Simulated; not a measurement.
The system is HgTe.

```
Hg Te
1.0
     4.65544    0.00000    0.00000
    -2.32772    4.03173    0.00000
     0.00000    0.00000   10.42319
Hg Te
3 3
Direct
  0.68386 0.00000 0.33333
  0.00000 0.68386 0.66667
  0.31614 0.31614 0.00000
  0.51443 0.00000 0.83333
  0.00000 0.51443 0.16667
  0.48557 0.48557 0.50000
```

Measurements of this composition are mostly on another form, of space group No. 216.

Program: an electronic-structure code. Alike in all runs: task band structure; potentials or basis all-electron LAPW, scalar-relativistic; no spin polarisation; cell as given; k mesh 7 × 7 × 3; cutoff (eV) 257; smearing fermi-dirac 0.05 eV; basis error allowed 0.002 eV/atom.

Problem. Order these runs on this cell by their pressure, lowest first.
A. level r2SCAN
B. level PBEsol
C. level LDA

Solution. C (-3.2 GPa), B (-1.7 GPa), A (-0.2 GPa).

Cost: 3 timed runs behind this (inputs of 6 atoms) took 4.1 to 4.5 min of wall time each, on 4 threads of AMD EPYC 7571. The hosts were shared, so the times are rough. The program was a development build.
